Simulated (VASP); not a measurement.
# Find the fault: BAs, levels at Γ with a hybrid functional

BAs, F-43m (no. 216), 2 atoms in the cell. B3LYP; PAW potentials As, B (PBE set).

VASP stops with «internal error in FOCK_FCC: number of k-points incorrect 4 216 5 5».

The input:

INCAR.step1:
```
SYSTEM = BAs
ALGO     = Normal         ! electronic algorithm
EDIFF    = 1E-5           ! SCF threshold, eV
ENCUT    = 450            ! plane-wave cutoff, eV
GGA      = PE             ! functional
GGA_COMPAT= .FALSE.      
ISIF     = 2              ! what is computed and relaxed
ISMEAR   = 0              ! smearing method
KPAR     = 4            
LASPH    = .TRUE.         ! aspherical terms in the spheres
LCHARG   = .FALSE.        ! write CHGCAR
LREAL    = .FALSE.        ! projectors in reciprocal space
LWAVE    = .TRUE.         ! write WAVECAR
NBANDS   = 11             ! bands
NELM     = 150            ! most SCF steps
PREC     = Accurate       ! precision mode
SIGMA    = 0.02           ! smearing width, eV
```

INCAR.step2, as INCAR.step1 but for:
```
- EDIFF = 1E-5
- GGA = PE
- LWAVE = .TRUE.
+ AEXX = 0.2
+ AGGAC = 0.81
+ AGGAX = 0.72
+ ALDAC = 0.19
+ EDIFF = 1E-6
+ GGA = B3
+ HFRCUT = 0
+ ISTART = 1
+ LHFCALC = .TRUE.
+ LMAXFOCK = 4
+ LWAVE = .FALSE.
+ NKRED = 5
+ PRECFOCK = Fast
```

KPOINTS:
```
Automatic mesh
0
Gamma
  6 6 6
  0 0 0
```

POSCAR:
```
BAs
1.0
    0.0000000000      2.3885000000      2.3885000000
    2.3885000000      0.0000000000      2.3885000000
    2.3885000000      2.3885000000      0.0000000000
As B
1 1
Direct
    0.7500000000      0.7500000000      0.7500000000
    0.0000000000      0.0000000000      0.0000000000
```

Commands (each step's output is kept before the next begins):
```
cat potpaw_PBE.64/As/POTCAR potpaw_PBE.64/B/POTCAR > POTCAR
cp INCAR.step1 INCAR
mpirun -np 4 vasp_std > vasp.out
cp INCAR.step2 INCAR
mpirun -np 4 vasp_std > vasp.out
```

## Answer

Cause: downsampling factor that doesn't divide the mesh. NKRED thins the mesh of the exact exchange, so it has to divide the number of k points along each axis.

Changes that mend it:
```
(step 2)
- NKRED = 5
```
